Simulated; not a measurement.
**Notes on PdCl2**

```
Pd Cl
1.0
     3.87164    0.00000    0.00000
     0.00000    3.39403    0.00000
     0.00000    0.00000   11.17796
Pd Cl
2 4
Cartesian
  0.0000 1.6970 0.0000
  1.9358 0.0000 5.5890
  0.6698 0.0000 1.4755
  1.2660 1.6970 7.0645
  2.6056 1.6970 4.1135
  3.2018 0.0000 9.7025
```

Single point with r2SCAN, no spin polarisation. Cutoff 500 eV, PAW datasets, 7×8×3 Γ-centred k mesh, fermi-dirac filling (width 0.0246 eV).

Which orbitals make up the band edges?

Within 0.7 eV of the edges, the states project mainly on Pd d (67 %) and Cl p (31 %) below the gap and on Cl p (48 %) and Pd d (47 %) above it.

Is the cell too large or too small?

The pressure is -1.9 GPa (compression positive), so with the atoms held at these fractions the cell would first shrink. The principal stresses -2.6, -2.4, -0.5 GPa differ, so its shape would change too.

Is there a gap, and of what kind?

The gap is 0.99 eV, indirect (the least direct gap found is 1.42 eV).

Is it stable against the elements?

-0.63 eV an atom against the elements' usual phases (free molecules for gases, crystals otherwise, with no correction for O₂ or N₂), so it is bound against them; other compounds may still compete. Relaxing would lower it.

Which atom feels the largest force, and which way?

The largest is on Cl3 (and as large on other atoms): 0.44 eV/Å, components (-0.18, 0.00, -0.40). It makes 46° with the line to a nearest neighbour, Pd1 at 2.35 Å.

Which element gives electrons and which takes them?

Bader charges in e: Pd +0.70, Cl -0.35. In the mean Pd gives up most and Cl takes most.

Describe some of the short contacts.

Pd–Cl at 2.35 Å: least valence density 0.56 e/Å³ and ELF 0.23 there. These are pseudo-fields; inside the PAW spheres they differ from the all-electron ones.

Origin: a database entry at a rescaled volume.

The run behind this (6 atoms in its input) took 83 s of wall time on one thread (processor not recorded). The program was a development build.
